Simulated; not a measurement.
# LiSbWO6: a single-point run

The task is a single point on LiSbWO6 that gives the gradients at the nuclei.

Program: an electronic-structure code. Level of theory: Kohn-Sham DFT, with the functional, basis and potentials that each input names (as first typed). These are calculated values, not measurements.

### 1 The starting structure

The structure is orthorhombic, space group Pbcn (No. 60). The conventional cell has a = 4.666 Å, b = 17.444 Å, c = 4.994 Å, α = 90.00°, β = 90.00°, γ = 90.00°. Li (site symmetry 2) is surrounded by 6 O at 2.11 to 2.16 Å. Sb (site symmetry 2) is surrounded by 6 O at 1.97 to 1.99 Å. Around W (site symmetry 2) lie 4 O at 1.77 to 1.96 Å. O (site symmetry 1) has 1 W at 1.96 Å and 1 Sb at 1.99 Å and 1 Li at 2.11 Å as nearest neighbours. Around O (site symmetry 1) lie 1 W at 1.77 Å and 2 Li at 2.12 to 2.16 Å. O (site symmetry 1) is surrounded by 2 Sb at 1.97 to 1.99 Å.

As a file:

```xyz
36
Lattice="4.6664 0.0000 0.0000 0.0000 17.4435 0.0000 0.0000 0.0000 4.9941" Properties=species:S:1:pos:R:3 pbc="T T T"
Li    0.0000    0.9925    1.2485
Li    2.3332    7.7292    3.7456
Li    0.0000   16.4510    3.7456
Li    2.3332    9.7143    1.2485
Sb    0.0000   12.5314    1.2485
Sb    2.3332   13.6338    3.7456
Sb    0.0000    4.9121    3.7456
Sb    2.3332    3.8097    1.2485
W     0.0000    6.9425    1.2485
W     2.3332    1.7792    3.7456
W     0.0000   10.5010    3.7456
W     2.3332   15.6643    1.2485
O     1.0014    6.3704    2.8386
O     1.3318    2.3514    0.3416
O     3.3346    2.3514    2.1555
O     3.6650    6.3704    4.6525
O     3.6650   11.0731    2.1555
O     3.3346   15.0921    4.6525
O     1.3318   15.0921    2.8386
O     1.0014   11.0731    0.3416
O     1.1101    0.7204    3.0289
O     1.2231    8.0013    0.5319
O     3.4433    8.0013    1.9652
O     3.5563    0.7204    4.4622
O     3.5563   16.7231    1.9652
O     3.4433    9.4422    4.4622
O     1.2231    9.4422    3.0289
O     1.1101   16.7231    0.5319
O     1.1955    3.6091    2.8741
O     1.1377    5.1127    0.3771
O     3.5287    5.1127    2.1200
O     3.4709    3.6091    4.6170
O     3.4709   13.8344    2.1200
O     3.5287   12.3308    4.6170
O     1.1377   12.3308    2.8741
O     1.1955   13.8344    0.3771
```

### 2 The run

Contents of input.yaml:

```yaml
crystal:
  lattice:
    - [4.6664, 0.0, 0.0]
    - [0.0, 17.4435, 0.0]
    - [0.0, 0.0, 4.9941]
  atoms:
    - { symbol: Li, position: [0.0, 0.0569, 0.25] }
    - { symbol: Li, position: [0.5, 0.4431, 0.75] }
    - { symbol: Li, position: [0.0, 0.9431, 0.75] }
    - { symbol: Li, position: [0.5, 0.5569, 0.25] }
    - { symbol: Sb, position: [0.0, 0.7184, 0.25] }
    - { symbol: Sb, position: [0.5, 0.7816, 0.75] }
    - { symbol: Sb, position: [0.0, 0.2816, 0.75] }
    - { symbol: Sb, position: [0.5, 0.2184, 0.25] }
    - { symbol: W, position: [0.0, 0.398, 0.25] }
    - { symbol: W, position: [0.5, 0.102, 0.75] }
    - { symbol: W, position: [0.0, 0.602, 0.75] }
    - { symbol: W, position: [0.5, 0.898, 0.25] }
    - { symbol: O, position: [0.2146, 0.3652, 0.5684] }
    - { symbol: O, position: [0.2854, 0.1348, 0.0684] }
    - { symbol: O, position: [0.7146, 0.1348, 0.4316] }
    - { symbol: O, position: [0.7854, 0.3652, 0.9316] }
    - { symbol: O, position: [0.7854, 0.6348, 0.4316] }
    - { symbol: O, position: [0.7146, 0.8652, 0.9316] }
    - { symbol: O, position: [0.2854, 0.8652, 0.5684] }
    - { symbol: O, position: [0.2146, 0.6348, 0.0684] }
    - { symbol: O, position: [0.2379, 0.0413, 0.6065] }
    - { symbol: O, position: [0.2621, 0.4587, 0.1065] }
    - { symbol: O, position: [0.7379, 0.4587, 0.3935] }
    - { symbol: O, position: [0.7621, 0.0413, 0.8935] }
    - { symbol: O, position: [0.7621, 0.9587, 0.3935] }
    - { symbol: O, position: [0.7379, 0.5413, 0.8935] }
    - { symbol: O, position: [0.2621, 0.5413, 0.6065] }
    - { symbol: O, position: [0.2379, 0.9587, 0.1065] }
    - { symbol: O, position: [0.2562, 0.2069, 0.5755] }
    - { symbol: O, position: [0.2438, 0.2931, 0.0755] }
    - { symbol: O, position: [0.7562, 0.2931, 0.4245] }
    - { symbol: O, position: [0.7438, 0.2069, 0.9245] }
    - { symbol: O, position: [0.7438, 0.7931, 0.4245] }
    - { symbol: O, position: [0.7562, 0.7069, 0.9245] }
    - { symbol: O, position: [0.2438, 0.7069, 0.5755] }
    - { symbol: O, position: [0.2562, 0.7931, 0.0755] }
kpoints:
  mp_grid: { grid: [5, 2, 5] }
scf:
  occupations: { method: fermi_dirac, width: 0.02 }
  max_iter: 60
hamiltonian:
  xc: pbe
  pseudopotentials: { kind: paw }
  hubbard: { sites: [{ species: W, l: d, u_eff: 20.0 }] }
output:
  forces: true
  stress: true
  populations: true
  efg:
    quadrupole_moments_barn: { Li: -0.0401, Sb: -0.543, O: -0.02558 }
    contact_densities: true
```

The run is started by

```
dft run input.yaml --threads 1 --pin off --max-ram 3072MiB --backend cpu --events-out ev --progress --plain --runs-dir out
```

What happens when this is run?

This run ends as converged, with warnings (gradients without spin orbit). That alone doesn't make the input a sound one.

In the input, hamiltonian.hubbard.sites is [{species: W, l: d, u_eff: 20.0}]. A U of this value distorts the shell's occupations and the levels near the Fermi energy.

To check: delete hamiltonian.hubbard.sites.

Run times: of two timed runs behind this (inputs of 36 atoms), the shorter took 2.8 min of wall time and the longer 4.6 min, on one thread of Arm Neoverse V2. The hosts were shared, and the program was a development build.
